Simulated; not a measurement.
Input and command of a calculation (plane waves; scalar-relativistic PAW potentials unless the input names others):

```yaml
crystal:
  lattice:
    - [3.9862767907, 0.0, 0.0]
    - [-1.9931383954, 3.4522169673, 0.0]
    - [0.0, 0.0, 3.0448269986]
  atoms:
    - { symbol: Li, position: [0.3333333333, 0.6666666667, 0.25] }
    - { symbol: Li, position: [0.6666666667, 0.3333333333, 0.75] }
    - { symbol: B, position: [0.0, 0.0, 0.25] }
    - { symbol: B, position: [0.0, 0.0, 0.75] }
basis:
  ecutwfc: "200 eV"
kpoints:
  mp_grid: { grid: [12, 12, 16] }
hamiltonian:
  xc: pbesol
scf:
  occupations: { method: gaussian, width: 0.15 }
  mixing: { algorithm: broyden, beta: 0.5 }
output:
  forces: true
  eigenvalues: true
  stress: true
```

```bash
dft run input.yaml --threads 1 --pin off --max-ram 2560MiB --backend cpu --events-out ev --progress --plain --runs-dir out
```

Abridged log:
```
Warning: basis.ecutwfc = 200 eV is below the records' recommended 420 eV, and the density's cutoff is lower with it unless basis.ecutrho_ratio is high enough to keep the records' density cutoff: compare with a run at a higher cutoff
Basis set: ecut = 200 eV, 277 PW (Γ), exchange–correlation on 40×40×30 points (8 copies of the dense FFT grid, shifted against one another)
Bands: 10, of which v1, the nominal top of the filled ones, is band 6 counted from 1 (5 counted from 0)
Symmetry: 24 space group operations
k-points: 171 of 2304
SCF iter   1: F=—  HF=-710.234749 eV  |F-HF|=—  |Δ(HF+E_count)|=         —  Δρ=1.23e-2  dr2=5.80e-2  ethr=1.77e-3  ⟨swp⟩=4.7  Hψ=9508  notcnv=0
SCF iter   2: F=—  HF=-710.208935 eV  |F-HF|=—  |Δ(HF+E_count)|=   2.58e-2  Δρ=6.42e-3  dr2=1.60e-2  ethr=4.83e-4  ⟨swp⟩=1.0  Hψ=3078  notcnv=0  κ⁻¹=1.0e0(r=1)
SCF iter   3: F=—  HF=-710.202664 eV  |F-HF|=—  |Δ(HF+E_count)|=   6.27e-3  Δρ=9.65e-4  dr2=2.20e-4  ethr=1.33e-4  ⟨swp⟩=2.1  Hψ=2714  notcnv=0  κ⁻¹=4.5e-3(r=2)
SCF iter   4: F=—  HF=-710.202585 eV  |F-HF|=—  |Δ(HF+E_count)|=   7.89e-5  Δρ=1.32e-4  dr2=3.61e-6  ethr=1.83e-6  ⟨swp⟩=2.1  Hψ=2128  notcnv=0  κ⁻¹=1.6e-4(r=3)
SCF iter   5: F=—  HF=-710.202583 eV  |F-HF|=—  |Δ(HF+E_count)|=   2.16e-6  Δρ=2.80e-5  dr2=1.43e-7  ethr=3.01e-8  ⟨swp⟩=2.0  Hψ=2713  notcnv=0  κ⁻¹=1.3e-6(r=4)
SCF iter   6: F=-710.202583 eV  HF=-710.202583 eV  |F-HF|=3.57e-9  |Δ(HF+E_count)|=   5.59e-8  Δρ=7.90e-6  dr2=6.28e-9  ethr=8.33e-10  ⟨swp⟩=4.5  Hψ=6720  notcnv=0
SCF 1 converged in 6 iterations: F = -710.202583 eV  dr2 = 6.28e-9
SCF converged after 6 iterations
Stability not checked: this state was not tested for a lower state beside it, because the mixer in use, unlike msr1, does not test its closes by its own steps (another_mixer; see scf.mixing.algorithm and scf.lower_state_search)
Free energy (F): -710.202583 eV
Harris-Foulkes:  -710.202583 eV  (|F-HF|=3.57e-9)
Internal energy: -710.197950 eV  (E = F + TS)
E sigma→0 (E₀):  -710.200267 eV
Entropy (-TS):   -0.004633 eV (-1.158 meV/atom)
Fermi energy:    4.758983 eV
--- Forces (eV/Å), atoms counted from 1 ---
  atom   1  Li     0.00000000     0.00000000     0.00000000
  atom   2  Li     0.00000000     0.00000000     0.00000000
  atom   3  B      0.00000000     0.00000000     0.00000000
  atom   4  B      0.00000000     0.00000000     0.00000000
--- Stress (GPa, compression-positive) ---
       -0.225896       0.000000       0.000000
        0.000000      -0.225896       0.000000
        0.000000       0.000000      20.322366
  P = ⅓ Tr σ = 6.6235 GPa (66.235 kbar)
```

Apart from outputs and empty bands, the input differs from a reference run on usual settings in scf.mixing.algorithm: not typed → "broyden"; scf.mixing.beta: not typed → 0.5; basis.ecutwfc: 420 → "200 eV". The reference, at the same geometry (not necessarily relaxed), gave pressure 3.71 GPa, largest force 0.000 eV/Å, no gap on the mesh. This run converged in 6 SCF iterations (reference: 6) with an energy at zero smearing 400 meV/atom above the reference's, pressure 6.62 GPa, largest force 0.000 eV/Å, no gap on the mesh. Its cutoff is looser than usual, and the result moved.

It took 2.1 s on 1 thread of Arm Neoverse V1 (shared host), peak memory 0.28 GiB.